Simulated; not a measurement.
## How much do the gradients of AlH3 with Mn replacing Al depend on the method?

Cell: a supercell of AlH3 (space group Pnnm) built from a COD entry, with the ions relaxed around the defect (PBE).

Space group C2/m (No. 12); a = 10.7612, b = 11.5502, c = 9.1134 Å, β = 126.19°.

| site | Wyckoff | site symmetry | x | y | z |
| --- | --- | --- | --- | --- | --- |
| Mn | 2a | 2/m | 0.5000 | 0.5000 | 0.0000 |
| Al2 | 2b | 2/m | 0.5000 | 0.0000 | 0.0000 |
| Al3 | 4h | 2 | 0.0000 | 0.7525 | 0.5000 |
| Al5 | 8j | 1 | 0.5614 | 0.2462 | 0.9133 |
| Al9 | 4i | m | 0.1474 | 0.5000 | 0.5830 |
| Al10 | 4i | m | 0.1483 | 0.0000 | 0.5854 |
| H13 | 4i | m | 0.2638 | 0.5000 | 0.5197 |
| H15 | 4e | -1 | 0.7500 | 0.2500 | 0.0000 |
| H17 | 8j | 1 | 0.5622 | 0.0985 | 0.9153 |
| H18 | 8j | 1 | 0.0591 | 0.0941 | 0.9154 |
| H21 | 8j | 1 | 0.1447 | 0.6492 | 0.5897 |
| H22 | 8j | 1 | 0.1463 | 0.1496 | 0.5878 |
| H33 | 8j | 1 | 0.8792 | 0.2515 | 0.8605 |
| H37 | 4i | m | 0.0196 | 0.5000 | 0.6403 |
| H38 | 4i | m | 0.0207 | 0.0000 | 0.6408 |
| H41 | 8j | 1 | 0.5055 | 0.2557 | 0.6974 |
| H45 | 4i | m | 0.3169 | 0.5000 | 0.8186 |
| H46 | 4i | m | 0.3163 | 0.0000 | 0.7967 |

One atom of each set is listed; the run and its k-mesh use a cell of 48 atoms with edges of 9.35, 7.89, 9.11 Å.

First run. Method: Kohn–Sham DFT, PBE, plane waves and PAW, scalar-relativistic, collinear spin, 420 eV cutoff, Γ-centred 3×3×3 k-points, Fermi–Dirac smearing 0.01 eV, cell charge +1. Start moments as typed (μB): 3 on each Mn, none on the rest.

| site | V_zz (10²¹ V/m²) | η | m (μB) |
| --- | --- | --- | --- |
| Mn | -1.63 | 0.82 | 2.39 |
| Al2 | 0.68 | 0.34 | 0.00 |
| Al3 | 1.44 | 0.08 | 0.00 |
| Al5 | 1.72 | 0.34 | 0.00 |
| Al9 | 1.56 | 0.94 | 0.00 |
| Al10 | -0.65 | 0.79 | 0.00 |
| H13 | 1.70 | 0.01 | 0.00 |
| H15 | 1.67 | 0.01 | 0.00 |
| H17 | 1.19 | 0.25 | 0.00 |
| H18 | 1.09 | 0.23 | -0.03 |
| H33 | -0.61 | 0.81 | 0.01 |
| H37 | -0.61 | 0.77 | 0.00 |
| H38 | -0.60 | 0.81 | 0.00 |
| H45 | 1.37 | 0.03 | -0.03 |

Second run. The same atoms and settings, except that a Hubbard term is added (U = 3.9 eV on Mn d).

**Question.** What does the second run give?

**Answer.** 

```tsv
site	V_zz	η	change of V_zz	m (μB)
Mn	-1.53	0.80	+0.10	2.62
Al2	0.70	0.29	+0.02	0.00
Al3	1.44	0.08	0.00	0.00
Al5	1.75	0.33	+0.03	0.00
Al9	1.56	0.95	0.00	0.00
Al10	-0.65	0.79	0.00	0.00
H13	1.70	0.01	0.00	0.00
H15	1.67	0.01	0.00	-0.01
H17	1.19	0.26	0.00	0.00
H18	1.10	0.23	+0.01	-0.05
H33	-0.61	0.81	0.00	0.00
H37	-0.61	0.77	0.00	-0.01
H38	-0.60	0.80	0.00	0.00
H45	1.37	0.03	0.00	-0.05
```

The largest change of V_zz is on Mn, from -1.63 to -1.53. In per cent, |V_zz| changes by -6 on Mn, 0 to +2 on Al, -1 to 0 on H (all sites that start above 0.5). The table leaves out 4 of the 18 sites, with |V_zz| up to 1.53; their tensors move by 0.01 at most along any direction. The statements above cover all sites. The absolute magnetisation of the cell goes from 3.8 to 4.3 μB.

The defect repeats with the cell of 48 atoms, so it feels its images: sites between two images don't show the values beside a lone defect, and zeros or small values of η there can come from the images' arrangement. Al and H carry a gradient in the pure host already, so the values there aren't the defect's effect alone. The relaxation keeps the site symmetry 2/m of the start, so the impurity can't leave its site; a start off the site could end lower. A uniform background compensates the cell's charge.

Cost: of two timed runs behind this (inputs of 48 atoms), the shorter took 2.1 min of wall time and the longer 5.7 min, on one thread of Arm Neoverse V2. Launch command: `dft run input.yaml --threads 1 --pin off --max-ram 3072MiB --backend cpu --events-out ev --progress --plain --runs-dir out`. The machines were shared, and the program was a development build.
